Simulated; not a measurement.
Geometry optimisation: input, command and trajectory.

```yaml
crystal:
  lattice:
    - [6.6381247865, 0.0, 0.0]
    - [0.0, 6.6381247865, 0.0]
    - [0.0, 0.0, 6.6381247865]
  atoms:
    - { symbol: W, position: [0.25, 0.25, 0.25] }
    - { symbol: Ta, position: [0.5, 0.0, 0.0] }
    - { symbol: Ta, position: [0.0, 0.5, 0.0] }
    - { symbol: Ta, position: [0.0, 0.0, 0.5] }
    - { symbol: Ta, position: [0.5, 0.5, 0.0] }
    - { symbol: Ta, position: [0.5, 0.0, 0.5] }
    - { symbol: Ta, position: [0.75, 0.25, 0.25] }
    - { symbol: Ta, position: [0.0, 0.5, 0.5] }
    - { symbol: Ta, position: [0.25, 0.75, 0.25] }
    - { symbol: Ta, position: [0.25, 0.25, 0.75] }
    - { symbol: Ta, position: [0.5, 0.5, 0.5] }
    - { symbol: Ta, position: [0.75, 0.75, 0.25] }
    - { symbol: Ta, position: [0.75, 0.25, 0.75] }
    - { symbol: Ta, position: [0.25, 0.75, 0.75] }
    - { symbol: Ta, position: [0.75, 0.75, 0.75] }
basis:
  ecutwfc: 420
  xc_grid: 2
kpoints:
  mp_grid: { grid: [4, 4, 4], shift: [0.5, 0.5, 0.5] }
hamiltonian:
  xc: pbe
scf:
  occupations: { method: gaussian, width: 0.1 }
output:
  forces: true
  stress: false
  eigenvalues: true
  write_density: true
  write_potential: true
  elf: true
  volumetric_format: npy
relax:
  adjacent_minimum: "off"
  f_tol: 0.02
  max_steps: 60
```

```bash
dft run input.yaml --threads 4 --pin off --max-ram 8192MiB --backend cpu --events-out ev --progress --plain --runs-dir out
```

Level of theory: DFT PBE, scalar-relativistic, plane waves, PAW.

The cell holds a point defect: W after trading places with the vacancy, neutral.

Of 6 frames 6 are shown, positions in Å and forces in eV/Å; the SCF threshold varies from step to step. The mark taken_back stands on steps that the optimiser undid.

```xyz
15
Lattice="6.6381 0.0000 0.0000 0.0000 6.6381 0.0000 0.0000 0.0000 6.6381" Properties=species:S:1:pos:R:3:forces:R:3 pbc="T T T" step=1 free_energy_over_end_meV_per_atom=6.73
W     1.6595    1.6595    1.6595    0.1679    0.1679    0.1679
Ta    3.3191    0.0000    0.0000   -0.3607    0.2873    0.2873
Ta    0.0000    3.3191    0.0000    0.2873   -0.3607    0.2873
Ta    0.0000    0.0000    3.3191    0.2873    0.2873   -0.3607
Ta    3.3191    3.3191    0.0000   -0.1992   -0.1992    0.2050
Ta    3.3191    0.0000    3.3191   -0.1992    0.2050   -0.1992
Ta    4.9786    1.6595    1.6595    0.2073   -0.1096   -0.1096
Ta    0.0000    3.3191    3.3191    0.2050   -0.1992   -0.1992
Ta    1.6595    4.9786    1.6595   -0.1096    0.2073   -0.1096
Ta    1.6595    1.6595    4.9786   -0.1096   -0.1096    0.2073
Ta    3.3191    3.3191    3.3191   -0.1934   -0.1934   -0.1934
Ta    4.9786    4.9786    1.6595    0.0099    0.0099   -0.0164
Ta    4.9786    1.6595    4.9786    0.0099   -0.0164    0.0099
Ta    1.6595    4.9786    4.9786   -0.0164    0.0099    0.0099
Ta    4.9786    4.9786    4.9786    0.0134    0.0134    0.0134
15
Lattice="6.6381 0.0000 0.0000 0.0000 6.6381 0.0000 0.0000 0.0000 6.6381" Properties=species:S:1:pos:R:3:forces:R:3 pbc="T T T" step=2 free_energy_over_end_meV_per_atom=30.40 taken_back
W     1.7256    1.7256    1.7256   -0.2272   -0.2272   -0.2272
Ta    3.2124    0.0874    0.0874    0.8402   -0.8184   -0.8184
Ta    0.0874    3.2124    0.0874   -0.8184    0.8402   -0.8184
Ta    0.0874    0.0874    3.2124   -0.8184   -0.8184    0.8402
Ta    3.2656    3.2656    0.0652    0.5856    0.5856   -0.5451
Ta    3.2656    0.0652    3.2656    0.5856   -0.5451    0.5856
Ta    5.0594    1.6077    1.6077   -0.4452   -0.0038   -0.0038
Ta    0.0652    3.2656    3.2656   -0.5451    0.5856    0.5856
Ta    1.6077    5.0594    1.6077   -0.0038   -0.4452   -0.0038
Ta    1.6077    1.6077    5.0594   -0.0038   -0.0038   -0.4452
Ta    3.2645    3.2645    3.2645    0.7600    0.7600    0.7600
Ta    4.9758    4.9758    1.6528    0.0703    0.0703   -0.1959
Ta    4.9758    1.6528    4.9758    0.0703   -0.1959    0.0703
Ta    1.6528    4.9758    4.9758   -0.1959    0.0703    0.0703
Ta    4.9759    4.9759    4.9759    0.1464    0.1464    0.1464
15
Lattice="6.6381 0.0000 0.0000 0.0000 6.6381 0.0000 0.0000 0.0000 6.6381" Properties=species:S:1:pos:R:3:forces:R:3 pbc="T T T" step=3 free_energy_over_end_meV_per_atom=0.74
W     1.7054    1.7054    1.7054   -0.0111   -0.0111   -0.0111
Ta    3.2732    0.0251    0.0251    0.0406    0.0055    0.0055
Ta    0.0251    3.2732    0.0251    0.0055    0.0406    0.0055
Ta    0.0251    0.0251    3.2732    0.0055    0.0055    0.0406
Ta    3.3038    3.3038    0.0126    0.0141    0.0141    0.0431
Ta    3.3038    0.0126    3.3038    0.0141    0.0431    0.0141
Ta    5.0030    1.6356    1.6356   -0.0452   -0.0158   -0.0158
Ta    0.0126    3.3038    3.3038    0.0431    0.0141    0.0141
Ta    1.6356    5.0030    1.6356   -0.0158   -0.0452   -0.0158
Ta    1.6356    1.6356    5.0030   -0.0158   -0.0158   -0.0452
Ta    3.3117    3.3117    3.3117    0.0177    0.0177    0.0177
Ta    4.9803    4.9803    1.6439   -0.0134   -0.0134   -0.0917
Ta    4.9803    1.6439    4.9803   -0.0134   -0.0917   -0.0134
Ta    1.6439    4.9803    4.9803   -0.0917   -0.0134   -0.0134
Ta    4.9893    4.9893    4.9893    0.0658    0.0658    0.0658
15
Lattice="6.6381 0.0000 0.0000 0.0000 6.6381 0.0000 0.0000 0.0000 6.6381" Properties=species:S:1:pos:R:3:forces:R:3 pbc="T T T" step=4 free_energy_over_end_meV_per_atom=0.45
W     1.7093    1.7093    1.7093   -0.0058   -0.0058   -0.0058
Ta    3.2690    0.0265    0.0265    0.0207    0.0035    0.0035
Ta    0.0265    3.2690    0.0265    0.0035    0.0207    0.0035
Ta    0.0265    0.0265    3.2690    0.0035    0.0035    0.0207
Ta    3.3038    3.3038    0.0117    0.0137    0.0137    0.0384
Ta    3.3038    0.0117    3.3038    0.0137    0.0384    0.0137
Ta    4.9982    1.6343    1.6343   -0.0410   -0.0017   -0.0017
Ta    0.0117    3.3038    3.3038    0.0384    0.0137    0.0137
Ta    1.6343    4.9982    1.6343   -0.0017   -0.0410   -0.0017
Ta    1.6343    1.6343    4.9982   -0.0017   -0.0017   -0.0410
Ta    3.3172    3.3172    3.3172   -0.0109   -0.0109   -0.0109
Ta    4.9804    4.9804    1.6342   -0.0098   -0.0098   -0.0690
Ta    4.9804    1.6342    4.9804   -0.0098   -0.0690   -0.0098
Ta    1.6342    4.9804    4.9804   -0.0690   -0.0098   -0.0098
Ta    4.9992    4.9992    4.9992    0.0562    0.0562    0.0562
15
Lattice="6.6381 0.0000 0.0000 0.0000 6.6381 0.0000 0.0000 0.0000 6.6381" Properties=species:S:1:pos:R:3:forces:R:3 pbc="T T T" step=5 free_energy_over_end_meV_per_atom=0.08
W     1.7207    1.7207    1.7207    0.0251    0.0251    0.0251
Ta    3.2478    0.0314    0.0314    0.0002   -0.0201   -0.0201
Ta    0.0314    3.2478    0.0314   -0.0201    0.0002   -0.0201
Ta    0.0314    0.0314    3.2478   -0.0201   -0.0201    0.0002
Ta    3.3056    3.3056    0.0124   -0.0094   -0.0094   -0.0263
Ta    3.3056    0.0124    3.3056   -0.0094   -0.0263   -0.0094
Ta    4.9738    1.6356    1.6356    0.0145    0.0243    0.0243
Ta    0.0124    3.3056    3.3056   -0.0263   -0.0094   -0.0094
Ta    1.6356    4.9738    1.6356    0.0243    0.0145    0.0243
Ta    1.6356    1.6356    4.9738    0.0243    0.0243    0.0145
Ta    3.3295    3.3295    3.3295   -0.0193   -0.0193   -0.0193
Ta    4.9808    4.9808    1.5964    0.0006    0.0006    0.0345
Ta    4.9808    1.5964    4.9808    0.0006    0.0345    0.0006
Ta    1.5964    4.9808    4.9808    0.0345    0.0006    0.0006
Ta    5.0410    5.0410    5.0410   -0.0195   -0.0195   -0.0195
15
Lattice="6.6381 0.0000 0.0000 0.0000 6.6381 0.0000 0.0000 0.0000 6.6381" Properties=species:S:1:pos:R:3:forces:R:3 pbc="T T T" step=6 free_energy_over_end_meV_per_atom=0.00
W     1.7181    1.7181    1.7181    0.0098    0.0098    0.0098
Ta    3.2543    0.0293    0.0293    0.0049   -0.0005   -0.0005
Ta    0.0293    3.2543    0.0293   -0.0005    0.0049   -0.0005
Ta    0.0293    0.0293    3.2543   -0.0005   -0.0005    0.0049
Ta    3.3046    3.3046    0.0110    0.0060    0.0060    0.0059
Ta    3.3046    0.0110    3.3046    0.0060    0.0059    0.0060
Ta    4.9801    1.6379    1.6379   -0.0099   -0.0042   -0.0042
Ta    0.0110    3.3046    3.3046    0.0059    0.0060    0.0060
Ta    1.6379    4.9801    1.6379   -0.0042   -0.0099   -0.0042
Ta    1.6379    1.6379    4.9801   -0.0042   -0.0042   -0.0099
Ta    3.3254    3.3254    3.3254   -0.0131   -0.0131   -0.0131
Ta    4.9797    4.9797    1.6075    0.0008    0.0008   -0.0059
Ta    4.9797    1.6075    4.9797    0.0008   -0.0059    0.0008
Ta    1.6075    4.9797    4.9797   -0.0059    0.0008    0.0008
Ta    5.0291    5.0291    5.0291    0.0040    0.0040    0.0040
```

Time: 89 s on 4 threads of Arm Neoverse V1 (shared host), peak memory 1 GiB.

Spin–orbit coupling is left out, which can shift energies with elements as heavy as these.